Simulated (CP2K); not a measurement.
# TiC (Fm-3m) in CP2K: a series of runs, part 2 of 3

CP2K 2026.2. The steps go on from the part before.

## (3) Band structure, PBE (strain_c = -0.04)

File tic_bands.inp:

```
&GLOBAL
  PROJECT tic_bands
  RUN_TYPE ENERGY_FORCE
  PRINT_LEVEL LOW
&END GLOBAL
&FORCE_EVAL
  METHOD QS
  STRESS_TENSOR ANALYTICAL
  &DFT
    BASIS_SET_FILE_NAME BASIS_MOLOPT_UZH
    POTENTIAL_FILE_NAME POTENTIAL_UZH
    &MGRID
      CUTOFF 450
      REL_CUTOFF 60
      NGRIDS 5
    &END MGRID
    &QS
      METHOD GPW
      EPS_DEFAULT 1.0E-9
    &END QS
    &KPOINTS
      SCHEME MONKHORST-PACK 11 11 11
      GAMMA_CENTERED T
      SYMMETRY T
      SYMMETRY_BACKEND SPGLIB
    &END KPOINTS
    &SCF
      SCF_GUESS ATOMIC
      EPS_SCF 1.0E-6
      MAX_SCF 100
      ADDED_MOS 13
      CHOLESKY OFF
      EPS_EIGVAL 1.0E-7
      &DIAGONALIZATION ON
        ALGORITHM STANDARD
      &END DIAGONALIZATION
      &MIXING ON
        METHOD BROYDEN_MIXING
        ALPHA 0.4
        BETA 1.5
        NBUFFER 8
      &END MIXING
      &SMEAR ON
        METHOD FERMI_DIRAC
        ELECTRONIC_TEMPERATURE [K] 580.226
      &END SMEAR
    &END SCF
    &XC
      &XC_FUNCTIONAL PBE
      &END XC_FUNCTIONAL
    &END XC
    &PRINT
      &KPOINTS ON
      &END KPOINTS
      &MULLIKEN ON
      &END MULLIKEN
      &MO ON
        ENERGIES T
        OCCUPATION_NUMBERS T
        &EACH
          QS_SCF 0
        &END EACH
        ADD_LAST NUMERIC
      &END MO
      &LOWDIN ON
      &END LOWDIN
      &HIRSHFELD ON
        SHAPE_FUNCTION DENSITY
      &END HIRSHFELD
      &BAND_STRUCTURE
        FILE_NAME bands.bs
        ADDED_MOS 2
        &KPOINT_SET
          UNITS B_VECTOR
          NPOINTS 10
          SPECIAL_POINT GAMMA 0.00000000 0.00000000 0.00000000
          SPECIAL_POINT L -0.50000000 -0.50000000 -0.50000000
          SPECIAL_POINT B1 -0.75708912 -0.24291088 -0.50000000
        &END KPOINT_SET
        &KPOINT_SET
          UNITS B_VECTOR
          NPOINTS 10
          SPECIAL_POINT B -0.48582176 -0.24291088 -0.74291088
          SPECIAL_POINT Z 0.00000000 0.00000000 -0.50000000
          SPECIAL_POINT GAMMA 0.00000000 0.00000000 0.00000000
          SPECIAL_POINT X -0.75708912 -0.37854456 -0.37854456
        &END KPOINT_SET
        &KPOINT_SET
          UNITS B_VECTOR
          NPOINTS 10
          SPECIAL_POINT Q -0.62145544 -0.24291088 -0.62145544
          SPECIAL_POINT F -0.50000000 0.00000000 -0.50000000
          SPECIAL_POINT P1 -0.36436632 0.00000000 -0.62145544
          SPECIAL_POINT Z 0.00000000 0.00000000 -0.50000000
        &END KPOINT_SET
        &KPOINT_SET
          UNITS B_VECTOR
          NPOINTS 10
          SPECIAL_POINT L -0.50000000 -0.50000000 -0.50000000
          SPECIAL_POINT P -0.36436632 -0.36436632 -0.74291088
        &END KPOINT_SET
      &END BAND_STRUCTURE
    &END PRINT
  &END DFT
  &SUBSYS
    &CELL
      A 3.0627889610 0.0000000000 0.0000000000
      B 1.5313944805 2.6524530467 0.0000000000
      C 1.5313944805 0.8841510156 2.4007264462
      PERIODIC XYZ
    &END CELL
    &COORD
      SCALED
      Ti  0.0000000000 0.0000000000 0.0000000000
      C   0.5000000000 0.5000000000 0.5000000000
    &END COORD
    &KIND Ti
      BASIS_SET TZVP-MOLOPT-PBE-GTH-q12
      POTENTIAL GTH-PBE-q12
    &END KIND
    &KIND C
      BASIS_SET TZVP-MOLOPT-PBE-GTH-q4
      POTENTIAL GTH-PBE-q4
    &END KIND
    &PRINT
      &ATOMIC_COORDINATES ON
      &END ATOMIC_COORDINATES
      &CELL ON
      &END CELL
      &SYMMETRY ON
      &END SYMMETRY
    &END PRINT
  &END SUBSYS
  &PRINT
    &FORCES ON
    &END FORCES
    &STRESS_TENSOR ON
    &END STRESS_TENSOR
  &END PRINT
&END FORCE_EVAL
```

Potentials or basis: POTENTIAL_UZH Ti GTH-PBE-q12, C GTH-PBE-q4; TZVP-MOLOPT-PBE-GTH basis.

On the command line:

```console
> OMP_NUM_THREADS=1 cp2k.psmp -i tic_bands.inp -o tic_bands.out
```

tic_bands.out:

```text

 CP2K| version string:                                       CP2K version 2026.2
 CP2K| Input file name                                             tic_bands.inp

 GLOBAL| Force Environment number                                              1
 GLOBAL| Basis set file name                                    BASIS_MOLOPT_UZH
 GLOBAL| Potential file name                                       POTENTIAL_UZH
 GLOBAL| MM Potential file name                                     MM_POTENTIAL
 GLOBAL| Coordinate file name                                      __STD_INPUT__
 GLOBAL| Method name                                                        CP2K
 GLOBAL| Project name                                                  tic_bands
 GLOBAL| Run type                                                   ENERGY_FORCE
 GLOBAL| FFT library                                                       FFTW3
 GLOBAL| Diagonalization library                                       ScaLAPACK
 GLOBAL| Cholesky decomposition library                                ScaLAPACK
 GLOBAL| DGEMM library                                                      BLAS
 GLOBAL| Direct generalized diagonalization requested                          F
 GLOBAL| Matrix multiplication library                                 ScaLAPACK
 GLOBAL| Global print level                                                  LOW
 GLOBAL| Total number of message passing processes                             1
 GLOBAL| Number of threads for this process                                    1
 GLOBAL| CPU model name                                                  UNKNOWN

 CELL| Volume [angstrom^3]:                                            19.503271
[... 599 lines left out ...]
 KPOINTS| Special point     2           L    -0.500000    -0.500000    -0.500000
 KPOINTS| Special point     3          B1    -0.757089    -0.242911    -0.500000
 KPOINTS| Number of k-points in set    2                                      31
 KPOINTS| In units of b-vector [2pi/Bohr]
 KPOINTS| Special point     1           B    -0.485822    -0.242911    -0.742911
 KPOINTS| Special point     2           Z     0.000000     0.000000    -0.500000
 KPOINTS| Special point     3       GAMMA     0.000000     0.000000     0.000000
 KPOINTS| Special point     4           X    -0.757089    -0.378545    -0.378545
 KPOINTS| Number of k-points in set    3                                      31
 KPOINTS| In units of b-vector [2pi/Bohr]
 KPOINTS| Special point     1           Q    -0.621455    -0.242911    -0.621455
 KPOINTS| Special point     2           F    -0.500000     0.000000    -0.500000
 KPOINTS| Special point     3          P1    -0.364366     0.000000    -0.621455
 KPOINTS| Special point     4           Z     0.000000     0.000000    -0.500000
 KPOINTS| Number of k-points in set    4                                      11
 KPOINTS| In units of b-vector [2pi/Bohr]
 KPOINTS| Special point     1           L    -0.500000    -0.500000    -0.500000
 KPOINTS| Special point     2           P    -0.364366    -0.364366    -0.742911

 ENERGY| Total FORCE_EVAL ( QS ) energy [hartree]            -63.820626829061737

 FORCES| Atomic forces [hartree/bohr]
 FORCES|   Atom     x               y               z               |f|
 FORCES|      1  2.13458883E-14  9.67488748E-15  1.52127710E-14   2.79406298E-14
 FORCES|      2  1.95017701E-15 -1.68347197E-15  2.27323654E-15   3.43582197E-15
 FORCES| Sum     2.32960653E-14  7.99141552E-15  1.74860075E-14
 FORCES| Total atomic force                                       3.02047983E-14

 STRESS| Analytical stress tensor [bar]
 STRESS|                        x                   y                   z
 STRESS|      x        7.34500421100E+04  -2.85139507346E+01  -1.44170537078E+01
 STRESS|      y       -2.85139507346E+01   7.34870258032E+04  -7.44295979726E+00
 STRESS|      z       -1.44170537078E+01  -7.44295979726E+00   2.15546067224E+05
 STRESS| 1/3 Trace                                             1.20827711712E+05
 STRESS| Determinant                                           1.16343667663E+15

 STRESS| Eigenvectors and eigenvalues of the analytical stress tensor [bar]
 STRESS|                        1                   2                   3
 STRESS| Eigenvalues   7.34345469056E+04   7.35025191552E+04   2.15546069076E+05
 STRESS|      x           0.878668210619     -0.477432890944     -0.000101449425
 STRESS|      y           0.477432888078      0.878668216472     -0.000052373062
 STRESS|      z           0.000114145008     -0.000002416748      0.999999993483
```

Run time: 2 min. Hardware: 1 thread of Arm Neoverse V1, shared host; peak memory 0.31 GiB.

Results:

```
Free energy            : -1736.6476 eV
Pressure               : 12.1 GPa
Band gap on the k mesh : none (metal or under the smearing width)
Mulliken charges       : Ti -0.05; C +0.05 e
Hirshfeld charges      : Ti +0.27; C -0.27 e
```

Levels at the corners of the path, in eV from the Fermi level:
```csv
point,band 5,band 6,band 7,band 8,band 9,band 10,band 11,band 12
Γ,-12.62,0.53,0.53,0.95,1.59,1.59,1.79,1.79
L,-9.00,-6.08,-3.18,-2.79,2.86,3.09,4.31,8.42
B1,-9.66,-3.34,-3.16,-2.86,2.88,2.94,3.68,5.42
B,-9.66,-3.34,-3.16,-2.86,2.88,2.94,3.68,5.42
Z,-8.70,-6.07,-3.33,-3.33,3.17,3.17,4.48,8.51
Γ,-12.62,0.53,0.53,0.95,1.59,1.59,1.79,1.79
X,-9.79,-3.58,-3.44,-1.59,1.27,3.31,4.02,5.59
Q,-9.79,-3.58,-3.44,-1.59,1.27,3.31,4.02,5.59
F,-10.32,-3.48,-1.78,-0.22,0.17,2.81,3.67,3.71
P1,-9.69,-3.71,-3.36,-2.06,1.71,3.26,4.00,5.82
Z,-8.70,-6.07,-3.33,-3.33,3.17,3.17,4.48,8.51
L,-9.00,-6.08,-3.18,-2.79,2.86,3.09,4.31,8.42
P,-9.69,-3.71,-3.36,-2.06,1.71,3.26,4.00,5.82
```

Caveat: Mulliken charges move with the basis; the basis of atomic orbitals isn't converged, which shifts pressures, moduli and gaps.

(Part 2 of 3 ends here.)
